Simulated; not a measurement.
Set up this calculation, as the native input.

| Item | Value |
| --- | --- |
| Task | band structure |
| Functional | PBEsol |
| Potentials or basis | built-in PAW |
| Cutoff | 420 eV (not typed: the program's choice for these potentials) |
| k mesh | 9 × 9 × 4 |
| Occupations | fermi-dirac, width 0.05 eV |
| Spin | spin-orbit coupling, no magnetisation |
| Path | [["X", "G", "Y"], ["L", "G", "Z"], ["N", "G", "M"], ["R", "G"]] |
| Points for each segment of the path | 14 |

NbAs2:

```
Nb As
1.0
     4.68400   -1.69800    0.00000
     4.68400    1.69800    0.00000
    -3.83093    0.00000    6.79326
Nb As
2 4
Cartesian
  4.8153 0.0000 5.4584
  0.7217 0.0000 1.3349
  -0.7112 0.0000 3.5868
  6.2483 0.0000 3.2064
  2.1499 0.0000 6.0569
  3.3872 0.0000 0.7364
```

The input as run:

input.yaml

```yaml
crystal:
  lattice:
    - [4.684, -1.698, 0.0]
    - [4.684, 1.698, 0.0]
    - [-3.8309299028, 0.0, 6.79325968]
  atoms:
    - { symbol: Nb, position: [0.8426, 0.8426, 0.8035] }
    - { symbol: Nb, position: [0.1574, 0.1574, 0.1965] }
    - { symbol: As, position: [0.14, 0.14, 0.528] }
    - { symbol: As, position: [0.86, 0.86, 0.472] }
    - { symbol: As, position: [0.5941, 0.5941, 0.8916] }
    - { symbol: As, position: [0.4059, 0.4059, 0.1084] }
hamiltonian:
  xc: pbesol
  pseudopotentials: { kind: paw_fr }
magnetization:
  noncollinear: true
  spin_orbit: true
kpoints:
  mp_grid: { grid: [9, 9, 4] }
  band_path:
    path:
      - [[0.5, 0.5, -0.5], [0.0, 0.0, 0.0], [0.0, 0.0, 0.5]]
      - [[0.5, 0.5, 0.0], [0.0, 0.0, 0.0], [0.0, -0.5, 0.0]]
      - [[0.5, 0.0, -0.5], [0.0, 0.0, 0.0], [0.0, -0.5, 0.5]]
      - [[0.5, 0.0, 0.0], [0.0, 0.0, 0.0]]
    npoints: 14
scf:
  occupations: { method: fermi_dirac, width: 0.05 }
  n_extra_bands: 15
output:
  forces: true
  stress: true
  eigenvalues: true
  fatbands: false
```

Potentials or basis: built-in PAW.

Launch:

```bash
$ dft run input.yaml --threads 2 --pin off --max-ram 5632MiB --backend cpu --events-out ev --progress --plain --runs-dir out
```

Results of the run:

```yaml
Pressure: -2.4 GPa
Largest_force: 0.195 eV/Å
Band_gap_on_the_k_mesh: none (metal or under the smearing width)
```

Caveat: the PAW data sets come from PBE, with cores solved anew for the run's functional, which leaves a small shift of forces and pressure.

It took 7.1 min on 2 threads of Arm Neoverse V1 (shared host), peak memory 1.9 GiB.
